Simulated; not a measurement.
A plane-wave DFT run (scalar-relativistic PAW potentials unless the input names others): input and command.

```yaml
crystal:
  lattice:
    - [0.0, 2.3142457426, 2.3142457426]
    - [2.4044111611, -0.0901654185, 2.4044111611]
    - [2.4044111611, 2.4044111611, -0.0901654185]
  atoms:
    - { symbol: B, position: [0.0, 0.0, 0.0] }
    - { symbol: As, position: [0.75, 0.75, 0.75] }
basis:
  ecutwfc: 420
kpoints:
  mp_grid: { grid: [10, 9, 11] }
hamiltonian:
  xc: pbe
scf:
  occupations: { method: gaussian, width: 0.05 }
  max_iter: 75
output:
  forces: true
  eigenvalues: true
  stress: true
```

```bash
dft run input.yaml --threads 1 --pin off --max-ram 2560MiB --backend cpu --events-out ev --progress --plain --runs-dir out
```

Abridged log:
```
Warning: crystal.symmetry: narrowed to the stabiliser of the k-point mesh — unitary ops 4 → 1; excluded 3 operations that carry a point of the 10×9×11 mesh (shift [0, 0, 0]) off the mesh (the run samples exactly the mesh kpoints.mp_grid names, as under crystal.symmetry.detect: false, and its converged state has the mesh's symmetry, not the crystal's; ε∞, the Born charges and the force constants of a linear response (`dielectric:` by the response, `phonons.method: dfpt`) are averaged over those of the crystal's operations that the state keeps within a tolerance, where `mesh_tensors`, `unaverage ...
Pseudopotentials: kind: paw
Pseudopotential: B, paw, valence charge 3, recommended cutoff 420 eV (normal)
Pseudopotential: As, paw, valence charge 15, recommended cutoff 420 eV (normal)
Functional definition: PBE
Crystal: 2 atoms, lattice volume = 27.762 Å³
Basis set: ecut = 420 eV, 545 PW (Γ), exchange–correlation on 48×48×48 points (8 copies of the dense FFT grid, shifted against one another)
Bands: 13, of which v1, the nominal top of the filled ones, is band 9 counted from 1 (8 counted from 0)
Symmetry: 1 space group operations
k-points: 496 of 990 (time reversal used)
Initial density: superposition of atomic densities (neutral atoms: chi_scale 0, normalization atom), corrected by the library's trained network
Initial wavefunctions: pseudopotential atomic-orbital guess
Functional: x = pbe(κ = 0.804, μ = 0.21951497), c = pbe(β = 0.06672455)
SCF iter   1: F=—  HF=-5012.026248 eV  |F-HF|=—  |Δ(HF+E_count)|=         —  Δρ=8.90e-4  dr2=1.12e-4  ethr=1.77e-3  ⟨swp⟩=5.4  Hψ=37534  notcnv=0
SCF iter   2: F=—  HF=-5012.026277 eV  |F-HF|=—  |Δ(HF+E_count)|=   2.88e-5  Δρ=4.78e-4  dr2=3.33e-5  ethr=6.23e-7  ⟨swp⟩=2.8  Hψ=15168  notcnv=0
SCF iter   3: F=—  HF=-5012.026314 eV  |F-HF|=—  |Δ(HF+E_count)|=   3.75e-5  Δρ=2.42e-4  dr2=4.88e-6  ethr=1.85e-7  ⟨swp⟩=2.0  Hψ=10902  notcnv=0
SCF iter   4: F=—  HF=-5012.026332 eV  |F-HF|=—  |Δ(HF+E_count)|=   1.82e-5  Δρ=1.07e-4  dr2=1.41e-6  ethr=2.71e-8  ⟨swp⟩=2.0  Hψ=8203  notcnv=0
SCF iter   5: F=—  HF=-5012.026336 eV  |F-HF|=—  |Δ(HF+E_count)|=   3.75e-6  Δρ=3.08e-5  dr2=2.54e-7  ethr=7.86e-9  ⟨swp⟩=2.0  Hψ=8417  notcnv=0
SCF iter   6: F=-5012.026336 eV  HF=-5012.026336 eV  |F-HF|=1.29e-8  |Δ(HF+E_count)|=   1.20e-7  Δρ=7.19e-6  dr2=1.69e-8  ethr=5.56e-10  ⟨swp⟩=5.0  Hψ=29075  notcnv=0
SCF 1 converged in 6 iterations: F = -5012.026336 eV  dr2 = 1.69e-8
SCF converged after 6 iterations
Free energy (F): -5012.026336 eV
Harris-Foulkes:  -5012.026336 eV  (|F-HF|=1.29e-8)
Internal energy: -5012.026336 eV  (E = F + TS)
E sigma→0 (E₀):  -5012.026336 eV
Fermi energy:    11.307757 eV
--- Forces (eV/Å), atoms counted from 1 ---
  atom   1  B      0.49539592     0.00012385    -0.00009757
  atom   2  As    -0.49540116    -0.00012379     0.00009705
--- Stress (GPa, compression-positive) ---
        0.507592      -0.001037       0.005376
       -0.001038       1.360221      12.122309
        0.005376      12.122309       1.373192
  P = ⅓ Tr σ = 1.0803 GPa (10.803 kbar)
```

One setting here is unusual or wrong in general: a mesh that breaks the symmetry (kpoints.mp_grid.grid: [10, 10, 10] → [10, 9, 11]). For this cell it did little harm to the result: the run converged in 6 SCF iterations (reference: 6) with an energy at zero smearing 0.05 meV/atom below the reference's, pressure 1.08 GPa, largest force 0.495 eV/Å, gap on the mesh 0.78 eV. The program drops the symmetry operations that the mesh breaks, which leaves more k-points to solve, 496 here. A reference run from the same start on usual settings converged with pressure 1.08 GPa, largest force 0.495 eV/Å, gap on the mesh 0.74 eV.

The run took 7.7 s on 1 thread of Intel(R) Xeon(R) 6975P-C (Granite Rapids), with other jobs on the host, peak memory 0.55 GiB.